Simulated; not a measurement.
Geometry optimisation: input, command and trajectory.

```yaml
crystal:
  lattice:
    - [2.9610452688, 0.0, 0.0]
    - [0.0, 2.9610452688, 0.0]
    - [0.0, 0.0, 3.9834855785]
  atoms:
    - { symbol: Nb, position: [0.0, 0.0, 0.0] }
    - { symbol: Rh, position: [0.5, 0.5, 0.5] }
basis:
  ecutwfc: 420
kpoints:
  mp_grid: { grid: [14, 14, 12] }
hamiltonian:
  xc: pbe
scf:
  occupations: { method: gaussian, width: 0.1 }
output:
  forces: true
  stress: true
  eigenvalues: true
relax:
  adjacent_minimum: "off"
  f_tol: 0.01
  max_steps: 30
  cell: { stress_tol: 0.1, fix: [volume] }
```

```bash
dft run input.yaml --threads 1 --pin off --max-ram 2560MiB --backend cpu --events-out ev --progress --plain --runs-dir out
```

Computed with an electronic-structure code, DFT PBE, scalar-relativistic, plane waves, PAW.

The volume is held at 1.1 times that of the relaxed cell.

Of 4 frames 3 are shown, positions in Å and forces in eV/Å; the SCF threshold varies from step to step. Steps run on the plane waves of an earlier cell, with a Pulay correction in the pressure. The basis is chosen afresh for the last frame, the zero of the energies, and at times for earlier ones too; energy and pressure step there, also at an unchanged geometry.

```xyz
2
Lattice="2.9610 0.0000 0.0000 0.0000 2.9610 0.0000 0.0000 0.0000 3.9835" Properties=species:S:1:pos:R:3:forces:R:3 pbc="T T T" step=1 free_energy_over_end_meV_per_atom=0.04 pressure_GPa=-16.99
Nb    0.0000    0.0000    0.0000    0.0000    0.0000    0.0000
Rh    1.4805    1.4805    1.9917    0.0000    0.0000    0.0000
2
Lattice="2.9660 0.0000 0.0000 0.0000 2.9660 0.0000 0.0000 0.0000 3.9701" Properties=species:S:1:pos:R:3:forces:R:3 pbc="T T T" step=2 free_energy_over_end_meV_per_atom=0.02 pressure_GPa=-16.95
Nb    0.0000    0.0000    0.0000    0.0000    0.0000    0.0000
Rh    1.4830    1.4830    1.9851    0.0000    0.0000    0.0000
2
Lattice="2.9641 0.0000 0.0000 0.0000 2.9641 0.0000 0.0000 0.0000 3.9752" Properties=species:S:1:pos:R:3:forces:R:3 pbc="T T T" step=4 free_energy_over_end_meV_per_atom=0.00 pressure_GPa=-16.97
Nb    0.0000    0.0000    0.0000    0.0000    0.0000    0.0000
Rh    1.4821    1.4821    1.9876    0.0000    0.0000    0.0000
```

Time: 38 s on 1 thread of Arm Neoverse V1, on a shared host, peak memory 0.43 GiB.